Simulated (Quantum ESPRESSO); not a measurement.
# Ti2Mo3 in Quantum ESPRESSO: work function with PBE

Aim: the work function of Ti2Mo3 with PBE.

All numbers are computed with Quantum ESPRESSO 7.5; they aren't measurements. Logs are shortened: lines on timing, memory, paths and dates and some standing lists are left out, and cuts for length are marked.

**1. The slab as given**

The cell holds a slab with vacuum, 5 atoms: a = 2.848 Å, b = 2.848 Å, c = 23.501 Å, α = 90.00°, β = 90.00°, γ = 111.95°.

**2. Work function, PBE**

The input, pw.in:

```
&CONTROL
  calculation = 'scf'
  prefix = 'pwscf'
  outdir = './tmp'
  pseudo_dir = './pseudo'
  tprnfor = .true.
  disk_io = 'low'
/
&SYSTEM
  ibrav = 0
  celldm(1) = 8
  nat = 5
  ntyp = 2
  ecutwfc = 84
  nbnd = 44
  occupations = 'smearing'
  smearing = 'fd'
  degauss = 0.00367493
/
&ELECTRONS
  conv_thr = 5d-09
  electron_maxstep = 150
  mixing_beta = 0.3
  mixing_mode = 'local-TF'
/
ATOMIC_SPECIES
Mo    95.9500 Mo.upf
Ti    47.8670 Ti.upf
CELL_PARAMETERS alat
  0.6727409960421   0.0000000000000   0.0000000000000
 -0.2514877673391   0.6239666262185   0.0000000000000
  0.0000000000000   0.0000000000000   5.5514113520442
ATOMIC_POSITIONS crystal
Mo     0.0000000000    0.0000000000    0.3191293402
Ti     0.5000000000    0.5000000000    0.4095646701
Mo     0.0000000000    0.0000000000    0.5000000000
Ti     0.5000000000    0.5000000000    0.5904353299
Mo     0.0000000000    0.0000000000    0.6808706598
K_POINTS automatic
10 10 1 0 0 0
```

The input, pp_density.in:

```
&INPUTPP
  prefix = 'pwscf'
  outdir = './tmp'
  filplot = 'density.dat'
  plot_num = 0
/
&PLOT
  nfile = 1
  filepp(1) = 'density.dat'
  iflag = 3
  output_format = 6
  fileout = 'density.cube'
/
```

The input, pp_potential.in:

```
&INPUTPP
  prefix = 'pwscf'
  outdir = './tmp'
  filplot = 'potential.dat'
  plot_num = 11
/
&PLOT
  nfile = 1
  filepp(1) = 'potential.dat'
  iflag = 3
  output_format = 6
  fileout = 'potential.cube'
/
```

The input, pp_elf.in:

```
&INPUTPP
  prefix = 'pwscf'
  outdir = './tmp'
  filplot = 'elf.dat'
  plot_num = 8
/
&PLOT
  nfile = 1
  filepp(1) = 'elf.dat'
  iflag = 3
  output_format = 6
  fileout = 'elf.cube'
/
```

Potentials or basis: PseudoDojo 0.4.1 SR PBE standard.

Launch:

```sh
OMP_NUM_THREADS=1 pw.x -in pw.in > pw.out
OMP_NUM_THREADS=1 pp.x -in pp_density.in > pp_density.out
OMP_NUM_THREADS=1 pp.x -in pp_potential.in > pp_potential.out
OMP_NUM_THREADS=1 pp.x -in pp_elf.in > pp_elf.out
```

pw.out:

```text
This program is part of the open-source Quantum ESPRESSO suite
     for quantum simulation of materials; please cite
         "P. Giannozzi et al., J. Phys.:Condens. Matter 21 395502 (2009);
         "P. Giannozzi et al., J. Phys.:Condens. Matter 29 465901 (2017);
         "P. Giannozzi et al., J. Chem. Phys. 152 154105 (2020);
     in publications or presentations arising from this work. More details at

     Message from routine setup:
     using ibrav=0 with symmetry is DISCOURAGED, use correct ibrav instead

     G-vector sticks info
     --------------------
     sticks:   dense  smooth     PW     G-vecs:    dense   smooth      PW
     Sum         715     715    223               124181   124181   21523

     Using Slab Decomposition

     bravais-lattice index     =            0
     lattice parameter (alat)  =       8.0000  a.u.
     unit-cell volume          =    1193.1159 (a.u.)^3
     number of atoms/cell      =            5
     number of atomic types    =            2
     number of electrons       =        66.00
     number of Kohn-Sham states=           44
     kinetic-energy cutoff     =      84.0000  Ry
     charge density cutoff     =     336.0000  Ry
     scf convergence threshold =      5.0E-09
     mixing beta               =       0.3000
     number of iterations used =            8  local-TF  mixing
     Exchange-correlation= PBE
                           (   1   4   3   4   0   0   0)

     celldm(1)=   8.000000  celldm(2)=   0.000000  celldm(3)=   0.000000
     celldm(4)=   0.000000  celldm(5)=   0.000000  celldm(6)=   0.000000

     crystal axes: (cart. coord. in units of alat)
               a(1) = (   0.672741   0.000000   0.000000 )
               a(2) = (  -0.251488   0.623967   0.000000 )
               a(3) = (   0.000000   0.000000   5.551411 )

     reciprocal axes: (cart. coord. in units 2 pi/alat)
               b(1) = (  1.486456  0.599111 -0.000000 )
               b(2) = (  0.000000  1.602650  0.000000 )
               b(3) = (  0.000000 -0.000000  0.180134 )

     PseudoPot. # 1 for Mo read from file:
     Mo.upf
     Pseudo is Norm-conserving + core correction, Zval = 14.0
     Generated using ONCVPSP code by D. R. Hamann
     Using radial grid of 1640 points,  6 beta functions with:
                l(1) =   0
                l(2) =   0
                l(3) =   1
                l(4) =   1
                l(5) =   2
                l(6) =   2

     PseudoPot. # 2 for Ti read from file:
     Ti.upf
     Pseudo is Norm-conserving + core correction, Zval = 12.0
     Generated using ONCVPSP code by D. R. Hamann
     Using radial grid of 1586 points,  6 beta functions with:
                l(1) =   0
                l(2) =   0
                l(3) =   1
                l(4) =   1
                l(5) =   2
                l(6) =   2

     atomic species   valence    mass     pseudopotential
     Mo               14.00    95.95000     Mo( 1.00)
     Ti               12.00    47.86700     Ti( 1.00)

      4 Sym. Ops., with inversion, found

   Cartesian axes

     site n.     atom                  positions (alat units)
         1        Mo     tau(   1) = (   0.0000000   0.0000000   1.7716182  )
         2        Ti     tau(   2) = (   0.2106266   0.3119833   2.2736620  )
         3        Mo     tau(   3) = (   0.0000000   0.0000000   2.7757057  )
         4        Ti     tau(   4) = (   0.2106266   0.3119833   3.2777494  )
         5        Mo     tau(   5) = (   0.0000000   0.0000000   3.7797931  )

     number of k points=    52  Fermi-Dirac smearing, width (Ry)=  0.0037
                       cart. coord. in units 2pi/alat
        k(    1) = (   0.0000000   0.0000000   0.0000000), wk =   0.0200000
        k(    2) = (   0.0000000   0.1602650   0.0000000), wk =   0.0400000
        k(    3) = (   0.0000000   0.3205300   0.0000000), wk =   0.0400000
        k(    4) = (   0.0000000   0.4807949   0.0000000), wk =   0.0400000
        k(    5) = (   0.0000000   0.6410599   0.0000000), wk =   0.0400000
        k(    6) = (   0.0000000  -0.8013249   0.0000000), wk =   0.0200000
[... 44 lines left out ...]
        k(   51) = (  -0.7432281   0.3415042   0.0000000), wk =   0.0400000
        k(   52) = (  -0.7432281  -1.1008806   0.0000000), wk =   0.0200000

     Dense  grid:   124181 G-vectors     FFT dimensions: (  32,  32, 270)

     Initial potential from superposition of free atoms

     starting charge      65.9925, renormalised to      66.0000

     negative rho (up, down):  1.718E-05 0.000E+00
     Starting wfcs are   50 randomized atomic wfcs

     Self-consistent Calculation

     iteration #  1     ecut=    84.00 Ry     beta= 0.30
     Davidson diagonalization with overlap
     ethr =  1.00E-02,  avg # of iterations =  2.8

     total energy              =    -658.79107414 Ry
     estimated scf accuracy    <      15.36267344 Ry

     iteration #  2     ecut=    84.00 Ry     beta= 0.30
     Davidson diagonalization with overlap
     ethr =  1.00E-02,  avg # of iterations =  1.0

     total energy              =    -658.88401909 Ry
     estimated scf accuracy    <       2.42071471 Ry

     iteration #  3     ecut=    84.00 Ry     beta= 0.30
     Davidson diagonalization with overlap
     ethr =  3.67E-03,  avg # of iterations =  1.1
[... 70 lines left out ...]
     total energy              =    -658.92113139 Ry
     estimated scf accuracy    <       0.00277459 Ry

     iteration # 13     ecut=    84.00 Ry     beta= 0.30
     Davidson diagonalization with overlap
     ethr =  4.20E-06,  avg # of iterations =  1.8

     negative rho (up, down):  2.162E-03 0.000E+00

     total energy              =    -658.92134692 Ry
     estimated scf accuracy    <       0.00007373 Ry

     iteration # 14     ecut=    84.00 Ry     beta= 0.30
     Davidson diagonalization with overlap
     c_bands:  1 eigenvalues not converged
     ethr =  1.12E-07,  avg # of iterations =  5.9

     negative rho (up, down):  2.376E-04 0.000E+00

     total energy              =    -658.92138035 Ry
     estimated scf accuracy    <       0.00004663 Ry

     iteration # 15     ecut=    84.00 Ry     beta= 0.30
     Davidson diagonalization with overlap
     ethr =  7.07E-08,  avg # of iterations =  2.4

     negative rho (up, down):  1.106E-04 0.000E+00

     total energy              =    -658.92138795 Ry
     estimated scf accuracy    <       0.00000525 Ry

     iteration # 16     ecut=    84.00 Ry     beta= 0.30
     Davidson diagonalization with overlap
     ethr =  7.95E-09,  avg # of iterations =  4.0
[... 31 lines left out ...]
     iteration # 20     ecut=    84.00 Ry     beta= 0.30
     Davidson diagonalization with overlap
     ethr =  1.39E-11,  avg # of iterations =  4.1

     negative rho (up, down):  7.246E-07 0.000E+00

     total energy              =    -658.92139150 Ry
     estimated scf accuracy    <       0.00000001 Ry

     iteration # 21     ecut=    84.00 Ry     beta= 0.30
     Davidson diagonalization with overlap
     ethr =  1.39E-11,  avg # of iterations =  2.2

     End of self-consistent calculation

          k = 0.0000 0.0000 0.0000 ( 15461 PWs)   bands (ev):

   -54.9939 -54.9939 -54.7021 -50.6782 -50.6744 -29.1513 -29.1374 -28.9056
   -28.7251 -28.7247 -28.5867 -28.5867 -28.4718 -28.3377 -26.8991 -26.7867
   -26.7351 -26.7134 -26.6829 -26.6828  -0.2967   0.5389   1.2341   2.0074
     2.1332   4.0112   4.1813   4.3491   4.9623   5.2117   5.4855   5.7157
     6.1968   6.2571   6.3161   6.6128   6.6352   6.8333   7.2350   7.4132
     7.6838   7.7815   7.8285   7.9246

          k = 0.0000 0.1603 0.0000 ( 15467 PWs)   bands (ev):

   -54.9857 -54.9857 -54.6937 -50.6719 -50.6685 -29.1381 -29.1284 -28.9015
   -28.7707 -28.7672 -28.6184 -28.6184 -28.5221 -28.3696 -26.8878 -26.8012
   -26.7500 -26.7473 -26.7004 -26.6976  -0.0180   0.8048   1.5263   2.2488
     2.3685   4.0294   4.1947   4.3440   4.8592   5.0625   5.4170   5.6773
     5.9467   5.9846   6.1491   6.6071   6.6715   6.8263   6.8411   7.0701
     7.5992   7.8667   7.9583   8.0951
[... 381 lines left out ...]
   -54.9030 -54.9030 -54.6089 -50.6082 -50.6065 -29.2429 -29.2423 -29.0453
   -29.0332 -28.9977 -28.8672 -28.8593 -28.7917 -28.6151 -27.0917 -27.0824
   -26.8408 -26.8330 -26.7982 -26.7781   2.4878   2.5818   3.1954   3.3874
     3.3947   3.7981   4.0360   4.0405   4.0739   4.3265   4.4977   4.8382
     4.9761   5.6200   5.8811   6.5150   6.8603   7.5023   7.6890   8.3238
     8.3368   8.7468   8.9118   9.3798

          k = 0.5946 0.0794 0.0000 ( 15525 PWs)   bands (ev):

   -54.9144 -54.9144 -54.6202 -50.6170 -50.6162 -29.2804 -29.2800 -29.0720
   -29.0462 -29.0246 -28.8201 -28.7433 -28.7378 -28.4988 -27.1068 -27.0736
   -26.8273 -26.8109 -26.7522 -26.7401   2.2927   2.3178   2.6715   2.9465
     3.2978   3.9129   4.0410   4.4628   4.4638   4.5970   4.7794   5.1950
     5.3224   5.4405   5.5276   7.0317   7.2568   7.6953   7.9829   8.2437
     8.3983   8.4022   8.7483   9.1006

          k =-0.7432-0.2996 0.0000 ( 15532 PWs)   bands (ev):

   -54.9082 -54.9082 -54.6133 -50.6126 -50.6122 -29.3829 -29.3797 -29.1572
   -29.0466 -29.0386 -28.7999 -28.7107 -28.7102 -28.4669 -27.1686 -27.1083
   -26.8567 -26.7847 -26.7412 -26.7167   2.1024   2.1245   2.4380   2.5449
     2.8353   3.7889   3.9859   4.5372   4.6111   4.7157   4.7280   5.9368
     6.2078   7.0158   7.3062   7.6490   7.7643   8.1224   8.1357   8.1634
     8.3309   8.5499   8.6750   9.0653

          k =-0.7432-0.1393 0.0000 ( 15537 PWs)   bands (ev):

   -54.9034 -54.9034 -54.6086 -50.6087 -50.6086 -29.3646 -29.3624 -29.1399
   -29.0387 -29.0317 -28.8000 -28.7640 -28.7601 -28.5220 -27.1587 -27.1096
   -26.8471 -26.7924 -26.7682 -26.7485   2.2659   2.3839   2.7435   2.8204
     2.9692   3.7595   4.0359   4.4235   4.6032   4.7949   4.9326   5.3743
     5.6337   6.2542   6.4221   7.0983   7.1916   7.7614   8.3110   8.4170
     8.4551   8.5932   8.9139   9.3848

          k =-0.7432 0.0210 0.0000 ( 15546 PWs)   bands (ev):

   -54.8909 -54.8909 -54.5961 -50.5989 -50.5984 -29.3252 -29.3249 -29.1011
   -29.0199 -29.0151 -28.8989 -28.8942 -28.7784 -28.6545 -27.1410 -27.1190
   -26.8550 -26.8468 -26.7999 -26.7879   2.6052   2.9975   3.0976   3.3065
     3.4542   3.7336   3.9792   4.1202   4.4426   4.5500   4.7826   5.1195
     5.1549   5.2293   5.6067   6.5795   6.9298   7.6750   8.0281   8.3757
     8.5958   8.8702   9.1078   9.8200

          k =-0.7432 0.1812 0.0000 ( 15518 PWs)   bands (ev):

   -54.8753 -54.8753 -54.5807 -50.5869 -50.5856 -29.3183 -29.3182 -29.0882
   -29.0133 -29.0099 -29.0017 -29.0006 -28.7685 -28.7598 -27.1542 -27.1513
   -26.9123 -26.9059 -26.7995 -26.7787   2.6472   2.7429   3.1092   3.1880
     3.2858   3.3437   3.4835   3.9147   4.2698   4.3659   4.9217   5.1678
     5.7248   5.7462   6.0997   7.1552   7.2616   7.9632   7.9894   8.5312
     8.5730   9.0699   9.1687   9.6638

          k =-0.7432 0.3415 0.0000 ( 15545 PWs)   bands (ev):

   -54.8627 -54.8627 -54.5681 -50.5772 -50.5752 -29.3789 -29.3788 -29.1476
   -29.0347 -29.0336 -28.9896 -28.9886 -28.7881 -28.7414 -27.2090 -27.1974
   -26.9314 -26.9168 -26.8120 -26.7560   2.0263   2.4382   2.4971   2.7354
     2.8943   3.0490   3.2388   3.7222   4.1390   4.8147   5.2054   5.5601
     6.5619   6.7559   7.0169   7.4209   8.1729   8.3182   8.4740   8.6835
     9.0076   9.3281   9.4924   9.5997

          k =-0.7432-1.1009 0.0000 ( 15566 PWs)   bands (ev):

   -54.8579 -54.8579 -54.5633 -50.5735 -50.5712 -29.4160 -29.4159 -29.1856
   -29.0279 -29.0274 -28.9865 -28.9819 -28.7808 -28.7338 -27.2352 -27.2219
   -26.9354 -26.9097 -26.8186 -26.7476   1.7883   2.2324   2.3084   2.4708
     2.7773   2.9300   3.2066   3.5792   4.1209   5.0114   5.3382   5.8663
     6.7516   7.1672   7.4138   7.6780   8.2564   8.2891   8.4450   9.3872
     9.4093   9.4899   9.7680   9.9178

     the Fermi energy is     5.6001 ev

!    total energy              =    -658.92139150 Ry
     estimated scf accuracy    <          1.6E-10 Ry
     smearing contrib. (-TS)   =      -0.00511521 Ry
     internal energy E=F+TS    =    -658.91627628 Ry

     The total energy is F=E-TS. E is the sum of the following terms:
     one-electron contribution =   -4646.32202470 Ry
     hartree contribution      =    2327.71731279 Ry
     xc contribution           =     -96.55219501 Ry
     ewald contribution        =    1756.24063063 Ry

     convergence has been achieved in  21 iterations

     Forces acting on atoms (cartesian axes, Ry/au):

     atom    1 type  1   force =     0.00000000    0.00000000    0.00633104
     atom    2 type  2   force =     0.00000000    0.00000000   -0.00921992
     atom    3 type  1   force =     0.00000000    0.00000000    0.00000000
     atom    4 type  2   force =     0.00000000    0.00000000    0.00921992
     atom    5 type  1   force =     0.00000000    0.00000000   -0.00633104

     Total force =     0.015817     Total SCF correction =     0.000024

=------------------------------------------------------------------------------=
   JOB DONE.
=------------------------------------------------------------------------------=
```

Run time: 8.9 min. Hardware: 1 thread of AMD EPYC 9R45 (Zen 5), shared host; peak memory 0.74 GiB.

Results:

```yaml
Free_energy: -8965.0822 eV
Largest_force: 0.237 eV/Å
Band_gap_on_the_k_mesh: none (metal or under the smearing width)
Work_function_of_the_upper_face: 4.76 eV
Work_function_of_the_lower_face: 4.76 eV
```

Forces in eV/Å, atoms in the order of the input:
```
Mo   0.000  0.000  0.163
Ti   0.000  0.000 -0.237
Mo   0.000  0.000  0.000
Ti   0.000  0.000  0.237
Mo   0.000  0.000 -0.163
```

Levels at points of the mesh, in eV from the Fermi level:
```csv
k point,band 30,band 31,band 32,band 33,band 34,band 35,band 36,band 37
"(0.00, 0.00, 0.00)",-0.39,-0.11,0.12,0.60,0.66,0.72,1.01,1.04
"(0.00, -0.50, 0.00)",-0.88,-0.87,0.34,0.61,1.42,1.71,2.05,2.16
"(-0.50, 0.00, 0.00)",-0.88,-0.87,0.34,0.61,1.42,1.71,2.05,2.16
"(-0.50, -0.50, 0.00)",-0.59,-0.26,0.27,1.15,1.57,1.81,2.08,2.66
```
